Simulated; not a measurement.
input.yaml

```yaml
crystal:
  lattice:
    - [0.0, 4.3629731543, 4.3629731543]
    - [4.3629731543, 0.0, 4.3629731543]
    - [4.3629731543, 4.3629731543, 0.0]
  atoms:
    - { symbol: Hf, position: [0.625, 0.625, 0.125] }
    - { symbol: Hf, position: [0.625, 0.625, 0.625] }
    - { symbol: Hf, position: [0.25, 0.25, 0.25] }
    - { symbol: Hf, position: [0.625, 0.125, 0.625] }
    - { symbol: Hf, position: [0.0, 0.0, 0.0] }
    - { symbol: Hf, position: [0.125, 0.625, 0.625] }
    - { symbol: "N", position: [0.8674509693, 0.8674509693, 0.397647092] }
    - { symbol: "N", position: [0.8674509693, 0.397647092, 0.8674509693] }
    - { symbol: "N", position: [0.397647092, 0.8674509693, 0.8674509693] }
    - { symbol: "N", position: [0.8674509693, 0.8674509693, 0.8674509693] }
    - { symbol: "N", position: [0.3825490307, 0.3825490307, 0.3825490307] }
    - { symbol: "N", position: [0.852352908, 0.3825490307, 0.3825490307] }
    - { symbol: "N", position: [0.3825490307, 0.3825490307, 0.852352908] }
    - { symbol: "N", position: [0.3825490307, 0.852352908, 0.3825490307] }
basis:
  ecutwfc: 420
kpoints:
  mp_grid: { grid: [6, 6, 6] }
hamiltonian:
  xc: pbesol
scf:
  occupations: { method: gaussian, width: 0.02 }
output:
  forces: true
  stress: true
  eigenvalues: true
relax:
  adjacent_minimum: "off"
  f_tol: 0.01
  max_steps: 30
```

Run as
```bash
dft run input.yaml --threads 4 --pin off --max-ram 10240MiB --backend cpu --events-out ev --progress --plain --runs-dir out
```

All numbers below come from DFT PBEsol, scalar-relativistic, plane waves, PAW.

Abridged output:

```
Warning: output.stress: scf.convergence.dr2_threshold = 1e-7 eV (the SCF's general default) is looser than the 1.4e-9 eV advised for a printed stress (1e-10 eV for each atom of the cell: 14). ...
Pseudopotentials: kind: paw
Pseudopotential: Hf, paw, valence charge 26, recommended cutoff 420 eV (normal)
Pseudopotential: N, paw, valence charge 5, recommended cutoff 420 eV (normal)
Functional definition: PBEsol
Crystal: 14 atoms, lattice volume = 166.103 Å³
Basis set: ecut = 420 eV, 3287 PW (Γ), exchange–correlation on 90×90×90 points (8 copies of the dense FFT grid, shifted against one another)
Bands: 118, of which v1, the nominal top of the filled ones, is band 98 counted from 1 (97 counted from 0)
Symmetry: 48 space group operations
Space group: Fd-3m (ITA 227), of the structure as read, at distance tolerance 5.5e-5 Å
k-points: 16 of 216
Initial density: superposition of atomic densities (neutral atoms: chi_scale 0, normalization atom), corrected by the library's trained network
Initial wavefunctions: pseudopotential atomic-orbital guess
Functional: x = pbesol(κ = 0.804, μ = 0.12345679), c = pbesol(β = 0.046)
SCF iter   1: F=—  HF=-96638.460981 eV  |F-HF|=—  |Δ(HF+E_count)|=         —  Δρ=9.76e-3  dr2=1.70e-1  ethr=1.77e-3  ⟨swp⟩=5.9  Hψ=5661  notcnv=0  defer=102
SCF iter   2: F=—  HF=-96638.422377 eV  |F-HF|=—  |Δ(HF+E_count)|=   3.86e-2  Δρ=2.24e-3  dr2=6.93e-3  ethr=8.65e-5  ⟨swp⟩=2.0  Hψ=3058  notcnv=0  defer=226
SCF iter   3: F=—  HF=-96638.422290 eV  |F-HF|=—  |Δ(HF+E_count)|=   8.70e-5  Δρ=1.10e-3  dr2=1.36e-3  ethr=3.53e-6  ⟨swp⟩=2.0  Hψ=2681  notcnv=0  defer=226
SCF iter   4: F=—  HF=-96638.422657 eV  |F-HF|=—  |Δ(HF+E_count)|=   3.67e-4  Δρ=4.02e-4  dr2=1.75e-4  ethr=6.96e-7  ⟨swp⟩=2.0  Hψ=3226  notcnv=0  defer=226
SCF iter   5: F=—  HF=-96638.422596 eV  |F-HF|=—  |Δ(HF+E_count)|=   6.11e-5  Δρ=1.45e-4  dr2=2.20e-5  ethr=8.91e-8  ⟨swp⟩=2.4  Hψ=3160  notcnv=0  defer=226
SCF iter   6: F=-96638.422599 eV  HF=-96638.422599 eV  |F-HF|=1.51e-8  |Δ(HF+E_count)|=   2.83e-6  Δρ=2.93e-5  dr2=1.43e-6  ethr=1.28e-9  ⟨swp⟩=8.9  Hψ=9954  notcnv=0
SCF 1 converged in 6 iterations: F = -96638.422599 eV  dr2 = 1.43e-6
relax step   1: F+E_penalty+E_count = -96638.42259912 eV  Δ(F+E_penalty+E_count) = +0.000e0 eV  max|allowed force component| = 2.655e-2 eV/Å  Δτ_max = 0.0000 Å  (6 SCF iters, dr2 threshold 2.50e-6 eV, accepted)
Initial density: handed on by an earlier stage of this run
Initial wavefunctions: those handed on with the density
SCF iter   1: F=—  HF=-96638.422636 eV  |F-HF|=—  |Δ(HF+E_count)|=         —  Δρ=1.65e-4  dr2=1.62e-4  ethr=8.46e-8  ⟨swp⟩=1.4  Hψ=4490  notcnv=0  defer=128
SCF iter   2: F=—  HF=-96638.422614 eV  |F-HF|=—  |Δ(HF+E_count)|=   2.20e-5  Δρ=6.82e-5  dr2=2.43e-5  ethr=8.27e-8  ⟨swp⟩=2.0  Hψ=2033  notcnv=0  defer=128
SCF iter   3: F=—  HF=-96638.422790 eV  |F-HF|=—  |Δ(HF+E_count)|=   1.75e-4  Δρ=2.19e-5  dr2=8.93e-7  ethr=1.24e-8  ⟨swp⟩=2.0  Hψ=2715  notcnv=0  defer=128
SCF iter   4: F=-96638.422789 eV  HF=-96638.422789 eV  |F-HF|=1.91e-8  |Δ(HF+E_count)|=   7.59e-7  Δρ=8.39e-6  dr2=6.15e-8  ethr=5.10e-11  ⟨swp⟩=9.1  Hψ=9209  notcnv=0
SCF 2 converged in 4 iterations: F = -96638.422789 eV  dr2 = 6.15e-8
relax step   2: F+E_penalty+E_count = -96638.42278917 eV  Δ(F+E_penalty+E_count) = -1.901e-4 eV  max|allowed force component| = 5.800e-3 eV/Å  Δτ_max = 0.0013 Å  (4 SCF iters, accepted)
SCF converged after 4 iterations
Free energy (F): -96638.422789 eV
Harris-Foulkes:  -96638.422789 eV  (|F-HF|=1.91e-8)
Internal energy: -96638.422789 eV  (E = F + TS)
E sigma→0 (E₀):  -96638.422789 eV
Fermi energy:    18.405529 eV
--- Per-component energies (eV) ---
  E_band       = 542.329450
  E_kinetic    = 3632.995328
  E_local      = -32977.784014  (includes V_loc(G=0)·N_el)
  E_nonlocal   = -7048.645938
  E_hartree    = 15414.275608
  E_xc         = -2280.286233
  E_vxc        = -2227.154561  (∫ρ·V_xc dr)
  E_paw        = -41838.924167  (= ΣΔE_a)
  E_vpaw       = 8334.363829  (= ΣTr[D̂ρ^β])
  E_aug_tail   = 0.000753  (compensation charges beyond the density's cutoff)
  E_ewald      = -31547.785466
  E_core_change = 7.731340  (= ΣΔE_core)
  E_smearing   =  0.000000  (= −TS)
--- Forces (eV/Å), atoms counted from 1 ---
  atom   1  Hf     0.00000000     0.00000000     0.00000000
  atom   2  Hf     0.00000000     0.00000000     0.00000000
  atom   3  Hf     0.00000000     0.00000000     0.00000000
  atom   4  Hf     0.00000000     0.00000000     0.00000000
  atom   5  Hf     0.00000000     0.00000000     0.00000000
  atom   6  Hf     0.00000000     0.00000000     0.00000000
  atom   7  N      0.00580003     0.00580003    -0.00580003
  atom   8  N      0.00580003    -0.00580003     0.00580003
  atom   9  N     -0.00580003     0.00580003     0.00580003
  atom  10  N     -0.00580003    -0.00580003    -0.00580003
  atom  11  N      0.00580003     0.00580003     0.00580003
  atom  12  N      0.00580003    -0.00580003    -0.00580003
  atom  13  N     -0.00580003    -0.00580003     0.00580003
  atom  14  N     -0.00580003     0.00580003    -0.00580003
--- Stress (GPa, compression-positive) ---
       25.873988       0.000000       0.000000
        0.000000      25.873988       0.000000
        0.000000       0.000000      25.873988
  P = ⅓ Tr σ = 25.8740 GPa (258.740 kbar)
--- Band table (eV; the first three rows and the last of 16) ---
  k-point 0: bands = ["-42.4787", "-42.4736", "-42.4288", "-42.3620", "-42.3620", "-42.3620", "-12.2023", "-11.7299", "-11.7299", "-11.7299", "-11.4221", "-11.4221", "-11.4221", "-11.3782", "-11.3782", "-11.3266", "-11.3266", "-11.3266", "-11.0226", "-11.0226", "-11.0226", "-10.9364", "-10.9364", "-10.9364", "3.0912", "4.6464", "4.6464", "4.6464", "5.6668", "5.7863", "5.7863", "5.7863", "7.6097", "7.6199", "7.6199", "7.6199", "7.6215", "7.6215", "7.6215", "7.6368", "7.6368", "7.6368", "7.6421", "7.6421", "7.6421", "7.6670", "7.7163", "7.7325", "7.7325", "7.7337", "7.7337", "7.7337", "7.7476", "7.7476", "7.7476", "7.7513", "7.7513", "7.7513", "7.7740", "7.7740", "7.7740", "7.7922", "7.7922",  ...
  k-point 1: bands = ["-42.4781", "-42.4738", "-42.4259", "-42.3654", "-42.3620", "-42.3620", "-12.1579", "-11.7110", "-11.7066", "-11.7066", "-11.4498", "-11.4498", "-11.4052", "-11.3461", "-11.3416", "-11.3416", "-11.3261", "-11.3261", "-11.0505", "-11.0505", "-11.0225", "-11.0121", "-10.9450", "-10.9450", "3.2518", "4.6059", "4.7097", "4.7097", "5.5494", "5.7322", "5.7322", "5.7663", "7.6075", "7.6211", "7.6211", "7.6212", "7.6222", "7.6226", "7.6226", "7.6356", "7.6356", "7.6365", "7.6402", "7.6402", "7.6414", "7.6677", "7.7181", "7.7329", "7.7329", "7.7342", "7.7374", "7.7374", "7.7474", "7.7480", "7.7480", "7.7530", "7.7530", "7.7541", "7.7730", "7.7739", "7.7739", "7.7941", "7.7941",  ...
  k-point 2: bands = ["-42.4770", "-42.4742", "-42.4185", "-42.3736", "-42.3620", "-42.3620", "-12.0625", "-11.6590", "-11.6590", "-11.6309", "-11.4622", "-11.4622", "-11.3897", "-11.3722", "-11.3381", "-11.3381", "-11.2825", "-11.2825", "-11.2068", "-11.1287", "-11.1287", "-11.0224", "-10.9566", "-10.9566", "3.6758", "4.5272", "4.8649", "4.8649", "5.1036", "5.5949", "5.5949", "5.8319", "7.6046", "7.6230", "7.6237", "7.6239", "7.6239", "7.6255", "7.6255", "7.6327", "7.6327", "7.6356", "7.6363", "7.6363", "7.6409", "7.6680", "7.7206", "7.7330", "7.7330", "7.7345", "7.7460", "7.7460", "7.7488", "7.7488", "7.7507", "7.7566", "7.7566", "7.7619", "7.7737", "7.7737", "7.7742", "7.7866", "7.7943",  ...
  k-point 15: bands = ["-42.4753", "-42.4753", "-42.3964", "-42.3964", "-42.3620", "-42.3620", "-11.7720", "-11.7720", "-11.5445", "-11.5445", "-11.4849", "-11.4849", "-11.4096", "-11.4096", "-11.3561", "-11.3561", "-11.2555", "-11.2555", "-11.2189", "-11.2189", "-11.1388", "-11.1388", "-11.0147", "-11.0147", "4.4932", "4.4932", "4.8307", "4.8307", "5.2437", "5.2437", "5.4708", "5.4708", "7.6225", "7.6225", "7.6255", "7.6255", "7.6262", "7.6262", "7.6299", "7.6299", "7.6319", "7.6319", "7.6355", "7.6355", "7.6375", "7.6375", "7.7289", "7.7289", "7.7345", "7.7345", "7.7479", "7.7479", "7.7540", "7.7540", "7.7643", "7.7643", "7.7673", "7.7673", "7.7736", "7.7736", "7.7763", "7.7763", "7.7819", ...
--- Relaxed structure (2 steps of the walk, 2 accepted, 0 SCFs on fresh bases) ---
  F+E_penalty+E_count = -96638.42278917 eV   max|allowed force component| = 5.800e-3 eV/Å
  atoms:
    - { symbol: Hf, position: [0.625, 0.625, 0.125] }
    - { symbol: Hf, position: [0.625, 0.625, 0.625] }
    - { symbol: Hf, position: [0.25, 0.25, 0.25] }
    - { symbol: Hf, position: [0.625, 0.125, 0.625] }
    - { symbol: Hf, position: [0.0, 0.0, 0.0] }
    - { symbol: Hf, position: [0.125, 0.625, 0.625] }
    - { symbol: N, position: [0.86753854, 0.86753854, 0.39738437] }
    - { symbol: N, position: [0.86753854, 0.39738437, 0.86753854] }
    - { symbol: N, position: [0.39738437, 0.86753854, 0.86753854] }
    - { symbol: N, position: [0.86753854, 0.86753854, 0.86753854] }
    - { symbol: N, position: [0.38246145, 0.38246145, 0.38246145] }
    - { symbol: N, position: [0.85261562, 0.38246145, 0.38246145] }
    - { symbol: N, position: [0.38246145, 0.38246145, 0.85261562] }
    - { symbol: N, position: [0.38246145, 0.85261562, 0.38246145] }
```

The relaxation met its thresholds.

It took 8 s on 4 threads of Oxide Virtual Turin-like Processor (Zen 5), with other jobs on the host, peak memory 0.89 GiB.

Spin–orbit coupling is left out, which can shift energies with elements as heavy as these.